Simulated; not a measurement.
**CaZn: distorted cells**

Method: DFT PBEsol, scalar-relativistic, plane waves, PAW.

Settings: cutoff 420 eV, Γ-centred mesh 12×12×10 on the computed 2-atom cell, Gaussian smearing of 0.10 eV; no spin polarisation.

Reference cell:

```yaml
crystal:
  lattice:
    - [3.91817, 0.00000, 0.00000]
    - [-1.95909, 3.39323, 0.00000]
    - [0.00000, 0.00000, 4.33063]
  atoms:
    - { symbol: Ca, position: [0.00000, 0.00000, 0.00000] }
    - { symbol: Zn, position: [0.66667, 0.33333, 0.50000] }
```

Each variant moves atoms of this cell by the vectors given, if any (Å), and then applies a symmetric strain (tensor components, Cartesian axes). The reference cell isn't relaxed at this level. Energies are per atom at zero smearing, counted from the lowest variant. Pressure is positive in compression.

1. strain (xx yy zz yz xz xy, %) 4.24 4.24 1.24 0.00 0.00 0.00
2. strain (xx yy zz yz xz xy, %) -0.85 -0.85 -6.85 0.00 0.00 0.00
3. strain (xx yy zz yz xz xy, %) -4.74 -5.12 -1.93 -0.69 0.03 0.86; moves: Ca1 (0.127, 0.176, -0.124); Zn2 (-0.127, -0.176, 0.124)
4. strain (xx yy zz yz xz xy, %) 2.52 2.52 8.52 0.00 0.00 0.00
5. strain (xx yy zz yz xz xy, %) 4.75 4.75 -1.25 0.00 0.00 0.00
6. strain (xx yy zz yz xz xy, %) 3.60 3.60 2.10 0.00 0.00 0.00
7. strain (xx yy zz yz xz xy, %) -3.76 -3.76 5.24 0.00 0.00 0.00

| result | ΔE (meV/atom) | P (GPa) | largest force (eV/Å) |
| --- | --- | --- | --- |
| A | 44.4 | -3.16 | 0.00 |
| B | 16.8 | -1.46 | 0.00 |
| C | 56.0 | -3.45 | 0.00 |
| D | 96.2 | -4.07 | 0.00 |
| E | 159.5 | 3.55 | 1.51 |
| F | 54.2 | -3.43 | 0.00 |
| G | 0.0 | 0.84 | 0.00 |

Q: Which variant gave which result?

A: A is 5, B is 7, C is 1, D is 4, E is 3, F is 6, G is 2. The pressure falls as the cell grows: from the smallest volume to the largest the variants are 3, 2, 7, 5, 6, 1, 4.

Time and hardware: 7 timed runs behind this (PBEsol single point; inputs of 2 atoms) took 14 to 94 s of wall time each (median 17 s), on one thread (processor not recorded). Launch command: `dft run input.yaml --threads 1 --pin off --max-ram 1331MiB --backend cpu --events-out ev --progress --plain --runs-dir out`. The program was a development build.
